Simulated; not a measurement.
# All-electron card of ThTe

```
Th Te
1.0
     3.82700    0.00000    0.00000
     0.00000    3.82700    0.00000
     0.00000    0.00000    3.82700
Th Te
1 1
Direct
  0.00000 0.00000 0.00000
  0.50000 0.50000 0.50000
```

Atom numbers follow the list: Th1, Te2.

The conventional cell has a = 3.827 Å, b = 3.827 Å, c = 3.827 Å, α = 90.00°, β = 90.00°, γ = 90.00°. Around Th (atom 1) lie 8 Te at 3.31 Å. Te (atom 2) is surrounded by 8 Th at 3.31 Å.

The cell is COD entry 9008792, as deposited and not checked against the literature; nothing was relaxed.

Spin–orbit coupling is left out, though it moves levels of the heavy atoms by tenths of an eV or more.

Levels of theory: DFT, PBE, all-electron LAPW, scalar-relativistic; DFT, PBE, PAW with the program's default frozen-core files, scalar-relativistic.

For LAPW: a Γ-centred 9×9×9 k mesh, Fermi–Dirac smearing of 0.05 eV, basis error target 0.5 meV/atom, no spin polarisation. PAW takes a cutoff of 420 eV at this cell. The runs share mesh, smearing and spin set-up. Values come from LAPW unless marked.

| Quantity | Value |
| --- | --- |
| Pressure at this cell | 18.9 kbar |
| Band gap | none: bands cross the Fermi level, a metal |
| Density of states at the Fermi level (0.2 eV bin) | 1.00 states/eV per cell |
| Löwdin charges (with 0.07 e of the cell spilling out of the atomic basis, so their sizes and signs hang on that basis) | Th1 -0.16, Te2 0.23 e |
| Bader charges (from the PAW run) | Th1 +1.12, Te2 -1.12 e |
| Volume per atom | 189.1 bohr³ |

Of two timed runs behind this (inputs of 2 atoms), the shorter took 10 s of wall time and the longer 13 s, on one thread (processor not recorded). The program was a development build.
